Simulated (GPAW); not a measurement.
Here is a GPAW 26.7.0 calculation.

The input run.py:

```python
from ase import Atoms
from ase.filters import FrechetCellFilter
from ase.io import write
from ase.optimize import BFGS
from ase.units import GPa
from gpaw import GPAW, PW, setup_paths

setup_paths.insert(0, '.')

atoms = Atoms(['Pt', 'Pt', 'Pt', 'Ni'],
              cell=[[3.8550366, 0.0, 0.0],
                    [0.0, 3.8550366, 0.0],
                    [0.0, 0.0, 3.8550366]],
              scaled_positions=[[0.5, 0.5, 0.0],
                                [0.5, 0.0, 0.5],
                                [0.0, 0.5, 0.5],
                                [0.0, 0.0, 0.0]],
              pbc=True)
atoms.set_initial_magnetic_moments([0.0, 0.0, 0.0, 1.0])

calc = GPAW(mode=PW(600),
            xc='PBEsol',
            kpts={'size': (5, 5, 5), 'gamma': True},
            occupations={'name': 'fermi-dirac', 'width': 0.05},
            nbands=54,
            convergence={'density': 1e-05, 'forces': 0.0001},
            maxiter=150,
            txt='gpaw.txt')
atoms.calc = calc
opt = BFGS(FrechetCellFilter(atoms, scalar_pressure=2 * GPa), trajectory='relax.traj', logfile='-')
done = opt.run(fmax=0.02, steps=60)
calc.write('gs.gpw')
write('result.traj', atoms)
print('Converged:', done)
print('Cell:', atoms.cell.cellpar().round(4))
print('Volume:', round(atoms.get_volume(), 4))
print(atoms.get_scaled_positions().round(5))
```

Potentials or basis: PAW data sets generated in the run's folder for this functional, pw.

Launch:

```console
$ gpaw-setup -f PBEsol Ni Pt
$ OMP_NUM_THREADS=1 python run.py
```

Q: Predict the relaxed volume.

A: 13.93 Å³/atom.

Q: What does it give for the space group after relaxing (to 0.05 Å)?

A: Pm-3m (No. 221).

Q: Estimate the site moments.

A: Pt +0.24; Ni +0.76 μB.

Q: What does it give for the band gap on the k mesh?

A: None (metal or under the smearing width).

The path:
```tsv
step	energy change (eV)	largest force (eV/Å)	pressure (GPa)	volume (Å³)
1	0.0000	0.0000	-4.75	57.29
2	-0.0089	0.0000	-3.21	56.92
3	-0.0128	0.0000	2.22	55.73
```

Caveat: each step starts from the last one's moments, so a moment once lost doesn't come back; the stock nickel data set gives pressures a few GPa off other programs; the real-space grid changes only in steps as the cell moves. Spin-orbit coupling is left out, which matters for the levels of Pt.

Cost: the PBEsol cell relaxation behind this (4 atoms in its input) took 3.3 min (wall time) on one thread of Arm Neoverse V2. The host was shared, so the time is rough.
